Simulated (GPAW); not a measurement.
Crystal: TaN.

```
CELL_PARAMETERS angstrom
0.00000 2.21132 2.21132
2.21132 0.00000 2.21132
2.21132 2.21132 0.00000
ATOMIC_POSITIONS crystal
Ta 0.50000 0.50000 0.50000
N 0.00000 0.00000 0.00000
```

The cell comes from a database or a generator and needn't be the stable form of this composition.

| Property | Result |
| --- | --- |
| Program | GPAW 26.7.0 |
| Task | relaxation of cell and atoms |
| Functional | PBEsol |
| Dispersion | D3(BJ) |
| Potentials or basis | PAW data sets generated in the run's folder for this functional |
| Cutoff | 800 eV |
| Basis | pw |
| k mesh | 10 × 10 × 10 |
| Occupations | fermi-dirac, width 0.05 eV |
| Spin | no spin polarisation |

At the start: pressure -17.9 GPa; volume 10.81 Å³/atom.

Task: How do energy, volume and symmetry change on relaxing?

Result: Over 4 steps the energy falls by 30.8 meV/atom and the volume is 10.25 Å³/atom (-5.2 %); space group Fm-3m (No. 225, to 0.05 Å).

Step by step:
```
step  energy change (eV)  largest force (eV/Å)  pressure (GPa)  volume (Å³)
   1              0.0000                0.0000          -17.92        21.63
   2             -0.0459                0.0000           -9.77        21.07
   3             -0.0614                0.0000            0.71        20.46
   4             -0.0616                0.0000           -0.02        20.50
```

Final structure:
```xyz
2
Lattice="0.0000 2.1723 2.1723 2.1723 0.0000 2.1723 2.1723 2.1723 0.0000" Properties=species:S:1:pos:R:3 pbc="T T T"
Ta    2.1723    2.1723    2.1723
N     0.0000    0.0000    0.0000
```

Caveat: the real-space grid changes only in steps as the cell moves; pairwise dispersion overbinds metals, which lowers pressure and volume.

The PBEsol+D3(BJ) cell relaxation behind this (2 atoms in its input) took 87 s of wall time on one thread of Arm Neoverse V1. The host was shared with other jobs.
